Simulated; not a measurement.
# Self-consistent states of CsVBr₃ (P6_3/mmc)

Level of theory: LDA+U, U_eff = 4.0 eV (Dudarev form) on V d, fully localised double counting, scalar-relativistic datasets, 420 eV, PAW set soft_2 (made for PBE), 3×3×3 mesh, Gaussian smearing of 0.05 eV; plane-wave PAW code unnamed.

```yaml
crystal:
  lattice:
    - [7.57000, 0.00000, 0.00000]
    - [-3.78500, 6.55581, 0.00000]
    - [0.00000, 0.00000, 6.32000]
  atoms:
    - { symbol: Cs, position: [0.33333, 0.66667, 0.75000] }
    - { symbol: Cs, position: [0.66667, 0.33333, 0.25000] }
    - { symbol: V, position: [0.00000, 0.00000, 0.00000] }
    - { symbol: V, position: [0.00000, 0.00000, 0.50000] }
    - { symbol: Br, position: [0.16000, 0.32000, 0.25000] }
    - { symbol: Br, position: [0.84000, 0.16000, 0.75000] }
    - { symbol: Br, position: [0.68000, 0.84000, 0.25000] }
    - { symbol: Br, position: [0.84000, 0.68000, 0.75000] }
    - { symbol: Br, position: [0.16000, 0.84000, 0.25000] }
    - { symbol: Br, position: [0.32000, 0.16000, 0.75000] }
```

The structure is that of a cell as deposited in COD, unrelaxed.

Cell and atoms stay fixed, and the cell was started in 11 ways, without spin–orbit coupling. The starts were built for 3 d electrons on V, a formal count that the converged states needn't keep. Starting moments of the plain starts: V3 3.00; V4 -3.00 μB (atoms counted from 1).

Energies count from the lowest free state found; constrained states (a lock kept on the moments, or spin off) can lie above or below free ones. A natural orbital (eigenvector of a shell's occupation matrix) is counted as filled above 0.75 (0.9 in a metal) and as partly filled from 0.35 up to that; ↑ and ↓ are the spin channels.

```csv
state,reached from,ΔE (meV/atom),gap (eV),P (GPa),cell spin moment (μB),site spin moments (μB),shell filling,Hubbard energy (eV/cell),flags
1,"from atoms, default search; natural orbitals of the symmetric run, filled by rank; from atoms, symmetry kept, no search; 4 more",0.0,3.62,-1.2,0.00,"V 2.55, -2.55","V 3↑ 0↓, 3.68 e; V 0↑ 3↓, 3.68 e",2.66,–
2,"random orbitals: single harmonics, lower spin (2+1 electrons) (draw 4)",181.6,3.18,-1.6,0.00,"V 0.93, -0.93","V 2↑ 1↓, 3.70 e; V 1↑ 2↓, 3.70 e",2.92,–
3,"random orbitals: pairs of harmonics, lower spin (2+1 electrons) (draw 8)",186.5,3.33,-1.5,0.00,"V 0.83, -0.83","V 2↑ 1↓, 3.69 e; V 1↑ 2↓, 3.69 e",2.83,–
4,"random orbitals: single harmonics, high spin (draw 1); random orbitals: single harmonics, high spin (draw 6)",201.4,1.44,0.7,0.00,"V 2.51, -2.51","V 3↑ 0↓, 3.57 e; V 0↑ 3↓, 3.57 e",2.35,–
```

The lowest free state (state 1) has 3 d electrons in filled orbitals, 3 of them unpaired, the high-spin filling, a gap of 3.62 eV. Its natural occupations are V3 spin up: 0.18 0.18 0.97 0.99 0.99; V3 spin down: 0.03 0.03 0.05 0.12 0.12; V4 spin up: 0.03 0.03 0.05 0.12 0.12; V4 spin down: 0.18 0.18 0.97 0.99 0.99. Since all bands are wholly filled or empty, the fractional occupations (0.12, 0.18) come from mixing of the shell with the neighbours' orbitals (covalency), not from partly filled bands. The Hubbard potential on a natural orbital is U(½ − λ), so on V3 an orbital at λ = 0.97 is pushed 3.2 eV below one at λ = 0.18 of the same spin (U × 0.79). The gap is 3.62 eV; other splittings, such as the crystal field's, add to the Hubbard shift.

State 2 lies 181.6 meV/atom higher, or 1.82 eV per cell. It has 3 filled d spin orbitals, 1 more of one spin than of the other, a gap of 3.18 eV; natural occupations V3 spin up: 0.08 0.17 0.17 0.99 0.99; V3 spin down: 0.03 0.03 0.14 0.14 0.95; V4 spin up: 0.03 0.03 0.14 0.14 0.95; V4 spin down: 0.08 0.17 0.17 0.99 0.99. On V3, N↑ − N↓ is 1.08 in size in state 2 against 2.96 in state 1: with fewer parallel spins, state 2 lacks part of the exchange energy behind Hund's first rule. With J = 0 the Hubbard energy is (U/2) Σ λ(1 − λ), a penalty on fractional natural occupations. The sums Σ λ(1 − λ) over the cell's shells are 1.33 for state 1 and 1.46 for state 2, which at U/2 = 2.00 eV give 2.66 and 2.92 eV per cell. Of the difference of 1.82 eV per cell, the Hubbard term gives 0.26 eV and all other terms 1.56 eV, so the Hubbard term itself makes little of it, though U shapes both states. The other terms are taken on each state's own density, so they aren't the result of a run without U.

Every start opposed the V moments, so their parallel order wasn't tried.

In the lowest free state the fixed cell carries a pressure of -1.2 GPa (the cell is larger than this level of theory would relax to); relaxing would change energies and could change the order of close states.

Other starts might reach a lower state still. Spin–orbit coupling is left out. U is one value of a scan, not fitted to this compound, so the states needn't resemble the real material's. Gaps are Kohn–Sham gaps over the k-mesh alone and may be smaller between its points. Site moments are integrated in small spheres and here fall short of the shell's N↑ − N↓.

Timing: 11 timed runs behind this (inputs of 10 atoms) took 5 to 30 s of wall time each (median 22 s), on 8 threads of Arm Neoverse V2. Launch command: `dft run input.yaml --threads 8 --pin off --max-ram 12288MiB --backend cpu --events-out ev --progress --plain --runs-dir out`. The hosts were shared, and the program was a development build.
